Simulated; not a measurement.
Input for the program (plane-wave DFT, PAW):

```yaml
crystal:
  lattice:
    - [0.0, 3.0741721523, 3.0741721523]
    - [3.0741721523, 0.0, 3.0741721523]
    - [3.0741721523, 3.0741721523, 0.0]
  atoms:
    - { symbol: Na, position: [0.0, 0.0, 0.0] }
    - { symbol: Tl, position: [0.5, 0.5, 0.5] }
basis:
  ecutwfc: 420
kpoints:
  mp_grid: { grid: [12, 12, 12] }
hamiltonian:
  xc: pbe
scf:
  occupations: { method: gaussian, width: 0.1 }
output:
  forces: true
  stress: true
  eigenvalues: true
```

Run as
```bash
dft run input.yaml --threads 1 --pin off --max-ram 1331MiB --backend cpu --events-out ev --progress --plain --runs-dir out
```

Method: DFT PBE, scalar-relativistic, plane waves, PAW.

Abridged output (iterations and final results):

```
SCF iter   1: F=—  HF=-12930.424966 eV  |F-HF|=—  |Δ(HF+E_count)|=         —  Δρ=1.74e-3  dr2=1.43e-3  ethr=1.77e-3  ⟨swp⟩=5.7  Hψ=5325  notcnv=0
SCF iter   2: F=—  HF=-12930.423599 eV  |F-HF|=—  |Δ(HF+E_count)|=   1.37e-3  Δρ=8.93e-4  dr2=5.30e-4  ethr=6.48e-6  ⟨swp⟩=2.9  Hψ=2364  notcnv=0
SCF iter   3: F=—  HF=-12930.423528 eV  |F-HF|=—  |Δ(HF+E_count)|=   7.10e-5  Δρ=3.15e-4  dr2=1.08e-4  ethr=2.41e-6  ⟨swp⟩=2.0  Hψ=1558  notcnv=0
SCF iter   4: F=—  HF=-12930.423509 eV  |F-HF|=—  |Δ(HF+E_count)|=   1.93e-5  Δρ=1.41e-4  dr2=1.63e-5  ethr=4.91e-7  ⟨swp⟩=2.0  Hψ=1313  notcnv=0
SCF iter   5: F=—  HF=-12930.423497 eV  |F-HF|=—  |Δ(HF+E_count)|=   1.15e-5  Δρ=2.95e-5  dr2=4.81e-7  ethr=7.40e-8  ⟨swp⟩=2.0  Hψ=1819  notcnv=0
SCF iter   6: F=-12930.423498 eV  HF=-12930.423498 eV  |F-HF|=4.20e-8  |Δ(HF+E_count)|=   2.42e-7  Δρ=9.25e-6  dr2=3.86e-8  ethr=4.55e-10  ⟨swp⟩=5.8  Hψ=4387  notcnv=0
SCF 1 converged in 6 iterations: F = -12930.423498 eV  dr2 = 3.86e-8
SCF converged after 6 iterations
Free energy (F): -12930.423498 eV
Harris-Foulkes:  -12930.423498 eV  (|F-HF|=4.20e-8)
Internal energy: -12930.418920 eV  (E = F + TS)
E sigma→0 (E₀):  -12930.421209 eV
Entropy (-TS):   -0.004578 eV (-2.289 meV/atom)
Fermi energy:    6.391214 eV
--- Per-component energies (eV) ---
  E_band       = -244.423772
  E_kinetic    = 454.122091
  E_local      = -2332.114530  (includes V_loc(G=0)·N_el)
  E_nonlocal   = 432.240583
  E_hartree    = 852.544534
  E_xc         = -269.720594
  E_vxc        = -192.211683  (∫ρ·V_xc dr)
  E_paw        = -10426.645130  (= ΣΔE_a)
  E_vpaw       = -311.547294  (= ΣTr[D̂ρ^β])
  E_aug_tail   = -0.000010  (compensation charges beyond the density's cutoff)
  E_ewald      = -1640.845863
  E_smearing   = -0.004578  (= −TS)
--- Forces (eV/Å), atoms counted from 1 ---
  atom   1  Na     0.00000000     0.00000000     0.00000000
  atom   2  Tl     0.00000000     0.00000000     0.00000000
--- Stress (GPa, compression-positive) ---
        2.387089       0.000000       0.000000
        0.000000       2.387089       0.000000
        0.000000       0.000000       2.387089
  P = ⅓ Tr σ = 2.3871 GPa (23.871 kbar)
--- Band table (eV; the first three rows and the last of 72) ---
  k-point 0: bands = ["-46.1917", "-18.1195", "-18.1195", "-18.1195", "-5.4188", "-5.4188", "-5.3971", "-5.3971", "-5.3971", "-1.5865", "10.4848", "10.4848", "10.4848", "12.3612", "14.0364"]
  k-point 1: bands = ["-46.1916", "-18.1202", "-18.1196", "-18.1196", "-5.4185", "-5.4185", "-5.3967", "-5.3935", "-5.3935", "-1.5123", "9.5417", "10.3823", "10.3823", "12.7459", "13.6312"]
  k-point 2: bands = ["-46.1916", "-18.1221", "-18.1201", "-18.1201", "-5.4194", "-5.4194", "-5.3958", "-5.3820", "-5.3820", "-1.2937", "8.0404", "10.1370", "10.1370", "12.3987", "14.4351"]
  k-point 71: bands = ["-46.1914", "-18.1253", "-18.1253", "-18.1242", "-5.4516", "-5.3943", "-5.3742", "-5.3742", "-5.3015", "0.6576", "5.7119", "5.7119", "6.7899", "13.7990", "14.3396"]
```

The calculation finished and met its thresholds.

Spin–orbit coupling is left out, which can shift energies with elements as heavy as these.

The PBE single point behind this (2 atoms in its input) took 1.1 s (wall time) on one thread (processor not recorded). The program was a development build.
